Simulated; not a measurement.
## AlClO: random displacements

Theory: DFT PBE+D3(BJ), scalar-relativistic, plane waves, PAW. Settings: plane waves to 420 eV, k-mesh 6×6×4 (Γ-centred), Gaussian smearing 0.05 eV. No spin polarisation. Energies are free energies at this smearing, counted from the undisturbed cell; pressure is positive in compression.

The starting cell (as given, not relaxed at this level, and it needn't be the usual structure):

```
Al Cl O
1.0
     3.61000    0.00000    0.00000
     0.00000    3.62000    0.00000
     0.00000    0.00000    7.67000
Al Cl O
2 2 2
Cartesian
  0.0000 1.8100 0.5369
  1.8050 0.0000 7.1331
  1.8050 1.8100 2.3010
  0.0000 0.0000 5.3690
  1.8050 1.8100 7.2098
  0.0000 0.0000 0.4602
```

The atoms are displaced (Å, in the unstrained cell):

| atom | ux | uy | uz |
| --- | --- | --- | --- |
| Al1 | -0.095 | -0.070 | 0.111 |
| Al2 | 0.141 | 0.016 | 0.095 |
| Cl3 | -0.052 | 0.030 | -0.107 |
| Cl4 | 0.008 | -0.231 | -0.148 |
| O5 | -0.176 | -0.007 | 0.067 |
| O6 | 0.174 | 0.262 | -0.018 |

Strain (Voigt, engineering shear): (-0.0050, -0.0203, -0.0043, 0.0021, 0.0078, 0.0119).

(1) What are the energy change, the stress and the forces?

Results:

(1) ΔE = 442.2 meV/atom; stress (xx, yy, zz, yz, xz, xy; compression positive) (-10.38, 31.85, 4.02, 2.36, 2.48, -3.09) GPa; gap on the mesh 2.12 eV.
| atom | Fx (eV/Å) | Fy | Fz |
| --- | --- | --- | --- |
| Al1 | -0.27 | 11.85 | 3.12 |
| Al2 | -1.06 | -0.61 | -4.16 |
| Cl3 | 0.56 | 0.45 | 1.55 |
| Cl4 | -0.56 | 0.31 | 1.47 |
| O5 | 2.32 | 1.84 | -0.48 |
| O6 | -1.00 | -13.84 | -1.49 |

Timing: of two timed runs behind this (PBE+D3(BJ) single point; inputs of 6 atoms), the shorter needed 6.4 s of wall time and the longer 15 s, on 2 threads (processor not recorded). Launch command: `dft run input.yaml --threads 2 --pin off --max-ram 2560MiB --backend cpu --events-out ev --progress --plain --runs-dir out`. The program was a development build.
